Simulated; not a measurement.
# VPbO3: relaxation

The command:

```bash
dft run input.yaml --threads 2 --pin off --max-ram 4096MiB --backend cpu --events-out ev --progress --plain --runs-dir out
```

The input file (plane waves):

```yaml
crystal:
  lattice:
    - [3.81172995, 0.0, 0.0]
    - [0.0, 3.81172995, 0.0]
    - [0.0, 0.0, 9.36930955]
  atoms:
    - { symbol: V, position: [0.0, 0.0, 0.0] }
    - { symbol: V, position: [0.0, 0.0, 0.5] }
    - { symbol: Pb, position: [0.5, 0.5, 0.2854] }
    - { symbol: Pb, position: [0.5, 0.5, 0.7854] }
    - { symbol: O, position: [0.5, 0.0, 0.4403] }
    - { symbol: O, position: [0.5, 0.0, 0.9403] }
    - { symbol: O, position: [0.0, 0.5, 0.4403] }
    - { symbol: O, position: [0.0, 0.5, 0.9403] }
    - { symbol: O, position: [0.0, 0.0, 0.179] }
    - { symbol: O, position: [0.0, 0.0, 0.679] }
kpoints:
  mp_grid: { grid: [6, 6, 3], shift: [0, 0, 0] }
magnetization:
  spin_polarized: true
scf:
  occupations: { method: fermi_dirac }
  lower_state_search: "off"
hamiltonian:
  pseudopotentials: { kind: paw }
  xc: r2scan
basis:
  ecutwfc: 500
  fft_grid_basis: typed
relax:
  max_steps: 60
  cell: { p_target: 0.0 }
output:
  forces: true
  stress: true
  eigenvalues: true
  bader: true
  populations: true
  elf: true
  write_potential: true
  volumetric_format: npy
  dos:
    e_range: [-12, 8]
    de: 0.05
    projected: { site_lists: { O: [O], Pb: [Pb], V: [V] } }
checkpoint:
  read: saved_state
```

Origin of the cell: a database entry, scaled a little.

The smearing width isn't typed, so it takes its default of 0.1 eV.

The saved state is a converged single point of the same cell, with its larger moments on V1 up, V2 up.

Steps («new basis» is an SCF on plane waves selected anew at the same cell):

| step | ΔF (meV/atom) | max force component (eV/Å) | P (GPa) | volume (Å³) | SCF iterations | step was |
| --- | --- | --- | --- | --- | --- | --- |
| 1 | 0.0 | 1.251 | -1.76 | 136.13 | 8 | accepted |
| 2 | -3.2 | 0.434 | -0.77 | 134.54 | 8 | accepted |
| 3 | -4.5 | 0.249 | -0.28 | 135.71 | 7 | accepted |
| 4 | -5.1 | 0.104 | 0.11 | 136.52 | 7 | accepted |
| 5 | -5.2 | 0.062 | 0.09 | 137.06 | 7 | accepted |
| 6 | -5.3 | 0.025 | 0.04 | 137.19 | 6 | accepted |
| 7 | -5.3 | 0.001 | -0.01 | 137.25 | 5 | accepted |
| 8 | -5.4 | 0.001 | -0.01 | 137.25 | 7 | new basis |

The starting structure.

Space group P4mm (No. 99); the run's cell has a = 3.812 Å, b = 3.812 Å, c = 9.369 Å, α = 90.00°, β = 90.00°, γ = 90.00°. Shortest distances: O–V 1.68 Å, O–Pb 2.40 Å, O–O 2.70 Å, Pb–V 3.36 Å.

The relaxed structure.

Space group P4mm (No. 99); the run's cell has a = 3.782 Å, b = 3.782 Å, c = 9.596 Å, α = 90.00°, β = 90.00°, γ = 90.00°. Shortest distances: O–V 1.64 Å, O–Pb 2.39 Å, O–O 2.67 Å, Pb–V 3.38 Å.

```yaml
crystal:
  lattice:
    - [3.78194, 0.00000, 0.00000]
    - [0.00000, 3.78194, 0.00000]
    - [0.00000, 0.00000, 9.59562]
  atoms:
    - { symbol: V, position: [0.00000, 0.00000, 0.00306] }
    - { symbol: V, position: [0.00000, 0.00000, 0.50306] }
    - { symbol: Pb, position: [0.50000, 0.50000, 0.28729] }
    - { symbol: Pb, position: [0.50000, 0.50000, 0.78729] }
    - { symbol: O, position: [0.50000, 0.00000, 0.44016] }
    - { symbol: O, position: [0.50000, 0.00000, 0.94016] }
    - { symbol: O, position: [0.00000, 0.50000, 0.44016] }
    - { symbol: O, position: [0.00000, 0.50000, 0.94016] }
    - { symbol: O, position: [0.00000, 0.00000, 0.17434] }
    - { symbol: O, position: [0.00000, 0.00000, 0.67434] }
```

* Free energy lowered by: 5.4 meV/atom
* Volume change: 0.82 %
* Final pressure: -0.01 GPa
* Relaxation steps listed: 8
* Site moments at the end (small spheres, which read low): V1 +0.7, V2 +0.7 μB
* Total moment: 2.00 μB

Caveats: no spin-orbit coupling, though heavy elements are present; the relaxation held the start's symmetry, so the end may be a saddle point.

Time: 2.4 min on 2 threads of AMD EPYC 9R45 96-Core Processor (Zen 5) (shared host), peak memory 0.88 GiB, from a saved density.
